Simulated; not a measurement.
# BaGaSi: energy from the work of forces and stress

```
CELL_PARAMETERS angstrom
4.23780 0.00000 0.00000
-2.11890 3.67004 0.00000
0.00000 0.00000 5.18214
ATOMIC_POSITIONS crystal
Ba 0.00000 0.00000 0.00000
Ga 0.33333 0.66667 0.50000
Si 0.66667 0.33333 0.50000
```

Computed with an electronic-structure code, DFT PBEsol, scalar-relativistic, plane waves, PAW.

Plane waves to 420 eV, a k mesh through Γ of 12×12×8 on the computed 3-atom cell and Gaussian smearing (0.10 eV); no spin polarisation.

At the start the stress (GPa, compression positive, xx yy zz yz xz xy) is -1.51 -1.51 -2.48 0.00 0.00 0.00 and all forces are under 0.005 eV/Å. Each variant moves atoms by u and then strains the cell by ε, so an atom ends at (r + u)(1 + ε); shears are tensor components, each standing twice in ε. The starting volume is 80.60 Å³.

Variant 1: no strain, moves (Å) Ba1 (0.013, 0.085, 0.026). There the stress is -1.56 -1.42 -2.37 0.06 0.01 -0.01 GPa and the forces (eV/Å) are Ba1 (-0.03, -0.20, -0.08); Ga2 (0.01, 0.11, 0.04); Si3 (0.02, 0.09, 0.04).

Variant 2: strain (xx yy zz yz xz xy, %) 0.71 0.71 -8.29 0.00 0.00 0.00. There the stress is -0.06 -0.06 4.50 0.00 0.00 0.00 GPa.

Variant 3: strain (xx yy zz yz xz xy, %) -1.12 -1.12 4.88 0.00 0.00 0.00. There the stress is -0.73 -0.73 -5.39 0.00 0.00 0.00 GPa.

Variant 4: strain (xx yy zz yz xz xy, %) -4.94 -4.94 4.06 0.00 0.00 0.00. There the stress is 6.32 6.32 -3.90 0.00 0.00 0.00 GPa.

**Question.** Estimate each change of free energy from forces and stresses by the trapezoid rule along the path (r + tu)(1 + tε), t from 0 to 1, and compare with the computed change.

**Answer.** The derivative of the energy along the path is −F·u(1 + tε) for the atoms and −V σ(1 + tε)⁻¹ : ε for the cell, with F, σ and V taken at t (σ positive in compression; 1 eV/Å³ = 160.2 GPa). Averaging t = 0 and t = 1 gives, in meV per atom:
| variant | work on atoms | work on cell | sum | computed |
| --- | --- | --- | --- | --- |
| 1 | 3.3 | 0.0 | 3.3 | 3.3 |
| 2 | 0.0 | 16.4 | 16.4 | 14.5 |
| 3 | 0.0 | 27.4 | 27.4 | 27.9 |
| 4 | 0.0 | 59.7 | 59.7 | 54.4 |

The rule is exact for a quadratic energy surface and overshoots a term ct³ by c/2, so the difference between the last two columns measures the net anharmonic part along the path (terms of opposite sign can cancel, and the finite basis adds a little): 0 to 13 % here.

Timing: 5 timed runs behind this (PBEsol single point; inputs of 3 atoms) needed 6.9 to 51 s of wall time each (median 7.8 s), on one thread (processor not recorded). Launch command: `dft run input.yaml --threads 1 --pin off --max-ram 1331MiB --backend cpu --events-out ev --progress --plain --runs-dir out`. The program was a development build.
